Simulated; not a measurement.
**La on a Cd site in CdTe, calculated**

Level of theory: PBEsol, collinear spin where a state has unpaired electrons to hold, scalar-relativistic; plane waves to 420 eV (PAW set soft_2), k-mesh 2×2×2 shifted by half a step.

The relaxed host crystal (Kohn–Sham gap 0.65 eV over the whole zone):

```
Cd Te
1.0
     0.00000    3.24554    3.24554
     3.24554    0.00000    3.24554
     3.24554    3.24554    0.00000
Cd Te
1 1
Direct
  0.00000 0.00000 0.00000
  0.25000 0.25000 0.25000
```

Supercell of 32 atoms, rows of the matrix [[-1,3,-1],[3,-1,-1],[-1,-1,-1]] times the cell vectors; La on a Cd site at (0.000, 0.000, 0.000) in fractions of the cell above. Atoms are relaxed at the host's cell; charged cells sit in a uniform background.

How does the lattice relax around the defect, and where do the electrons go?

Distances from the La atom (Å), by shell of the perfect crystal:

| shell | perfect crystal | charge +1 | charge 0 |
| --- | --- | --- | --- |
| 4 Te | 2.81 | 3.06 | 3.06 |

| charge | moment of the cell (μB) | moment on La (μB) | 4f electrons on La | gap of the cell on the mesh (eV) | carriers |
| --- | --- | --- | --- | --- | --- |
| +1 | 0.00 | 0.00 | – | 2.16 | none in the bands |
| 0 | 0.00 | 0.00 | 0.2 | 0.00 | in a band of the host or near its edge |

On this mesh the host's own supercell has a gap of 2.28 eV.

At charge 0 a carrier lies in a band of the host or at its edge (levels aligned by the semicore states), so it isn't shown to be bound to the defect (semilocal functionals spread carriers too far and can miss a bound one), and no level is taken from that state.

Which charge does the defect take as the Fermi level crosses the gap?

No transition between neighbouring charges can be given. At the conduction band bottom the charges +1 and 0 tie once band filling is counted. Lowest charge for a Fermi level at the valence band top: +1, at mid gap: +1 (among the charges +1, 0). With the Fermi level at the valence band top the state +1 costs -1.94 eV, and -1.62 eV with the Fermi level at mid gap, which lies 0.32 eV above the valence band top; atoms are taken from and to the elements' standard states, where compounds of them would form first, so a negative cost isn't reached.

No formation energy is given for the neutral state, since the neutral cell holds a carrier in a band.

Caveats: at charge 0: net starting moment lost, the odd electron ends without a moment, so a state with one unpaired electron may lie lower; semilocal functionals make gaps too small, which shifts levels too; small supercell, so energies and levels can be off by tenths of an eV; the atoms kept the symmetry of the start, so a distorted state could lie lower; the program doubts the potential alignment, as is usual in cells this small.

Cost: 6 of the runs behind this took 1.6 s to 3.7 min of wall time each (median 17 s), on 8 threads of Arm Neoverse V2. Among them: PBEsol cell relaxation (2 atoms), 3.1 s; PBEsol phonon run, 11 s; PBEsol single point (32 atoms), 22 s; PBEsol relaxation (2 runs, 32 atoms), 36 s to 3.7 min each. Launch command: `dft run input.yaml --threads 8 --pin off --max-ram 16384MiB --backend cpu --events-out ev --progress --plain --runs-dir out`. This isn't a like-for-like benchmark. The machines were shared, and the program was a development build.
